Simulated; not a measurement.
# Mo: energy along a strain

Mo, Im-3m, a = 3.160 Å. The program: PBE, PAW, 420 eV, Γ-centred 26×26×26 mesh on 1 atom, Gaussian smearing 0.15 eV; no spin polarisation. Cell vectors (Å): -1.580 1.580 1.580; 1.580 -1.580 1.580; 1.580 1.580 -1.580. The cell is strained by x per cent times the pattern (0 1 0 0 0 0) in the order xx yy zz yz xz xy (engineering shears), with fractional coordinates held. y is the free energy over the start, V0 = 15.784 Å³/atom.

```tsv
x (%)	y (meV/atom)
-4.00	?
-3.00	22.37
-2.00	9.82
-1.00	2.46
0.00	0.00
1.00	2.15
2.00	8.59
3.00	19.02
3.50	25.64
4.00	33.16
```

Fit y = c1 x + c2 x² + c3 x³ to the other rows, get the stiffness along the pattern, and predict the missing energy.

Least squares on the rows shown. y = −0.10679 x + 2.2997 x² − 0.050186 x³. The clamped-ion stiffness p·C·p = 2 × 23.00 eV × 160.2 / 15.784 Å³ = 467 GPa, which is C22 in these axes (C11 of the cubic crystal); c1 is there for the stress left in the start, which by itself gives a slope of -0.10 meV/atom per %. At x = -4.00 the fit asked for gives 40.43 meV/atom. The run gave 40.40 meV/atom, so the fit is 0.03 meV/atom too high, a small miss on the scale of the series.

Cost: 10 runs of about 0.95 core-minutes in all, on Intel Xeon 6975P-C (Granite Rapids) (shared hosts).